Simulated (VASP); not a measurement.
AlP, 2 atoms in the cell. The structure is cubic, space group F-43m (No. 216). Conventional cell: a = 5.451 Å, b = 5.451 Å, c = 5.451 Å, α = 90.00°, β = 90.00°, γ = 90.00°. P (site symmetry -43m) has 4 Al at 2.36 Å as nearest neighbours. Around Al (site symmetry -43m) lie 4 P at 2.36 Å. 

| Property | Result |
| --- | --- |
| Program | VASP 6.6.1 |
| Task | single point |
| Functional | PBE |
| Potentials or basis | VASP PAW PBE potentials, release 64 (P, Al) |
| Cutoff | 520 eV |
| k mesh | 8 × 8 × 8 |
| Occupations | fermi-dirac, width 0.05 eV |
| Spin | no spin polarisation |
| Further INCAR settings | ALGO = Normal; EDIFF = 1e-07; NBANDS = 11 |

Potentials or basis: VASP PAW PBE potentials, release 64 (P, Al).

Launch:

```bash
$ cat potpaw_PBE.64/P/POTCAR potpaw_PBE.64/Al/POTCAR > POTCAR
$ mpirun -np 1 vasp_std > vasp.out
```

Hardware: 1 thread of AMD EPYC 9R45 (Zen 5), with other jobs on the host.

Task: Estimate the wall time of this run.

Result: Wall time 7.3 s on 1 thread of AMD EPYC 9R45 (Zen 5), on a shared host, peak memory 0.13 GiB. Counts: scf iterations 14, k points 29.
